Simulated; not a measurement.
PbS: the effect of functional

PbS:

```xyz
2
Lattice="2.1405 1.2358 3.4973 -2.1405 1.2358 3.4973 0.0000 -2.4716 3.4973" Properties=species:S:1:pos:R:3 pbc="T T T"
Pb    0.0000    0.0000   10.2881
S     0.0000    0.0000    4.9841
```

The cell is a database's computed one.

The cell isn't the ideal one: volume scaled by 1.04.

Alike in all runs:

- Program: an electronic-structure code
- Task: single point
- Potentials or basis: all-electron LAPW, scalar-relativistic
- Cutoff: 174 eV (chosen from the basis error)
- Basis error allowed: 0.001 eV/atom
- k mesh: 8 × 8 × 8
- Occupations: fermi-dirac, width 0.05 eV
- Spin: no spin polarisation

| functional | gap on the mesh (eV) | pressure (GPa) | largest force (eV/Å) |
| --- | --- | --- | --- |
| LDA | 0.44 | -5.4 | 0.02 |
| PBEsol | 0.47 | -3.8 | 0.01 |
| r2SCAN | ? | ? | ? |

Task: What does the run with functional r2SCAN give?

Result: gap on the mesh 0.84 eV; pressure -2.1 GPa; largest force 0.01 eV/Å.

Caveats: spin-orbit coupling is left out, which as a rule narrows the gap of such compounds by several tenths of an eV.

A k mesh can miss the band edges.

Wall-clock times with 2 atoms in the input: LDA single point, 14 s; PBEsol single point, 15 s; r2SCAN single point, 19 s. They ran on one thread of Intel Xeon Platinum 8488C (Sapphire Rapids). Each time covers all that its run computed. The hosts were shared, and the program was a development build.
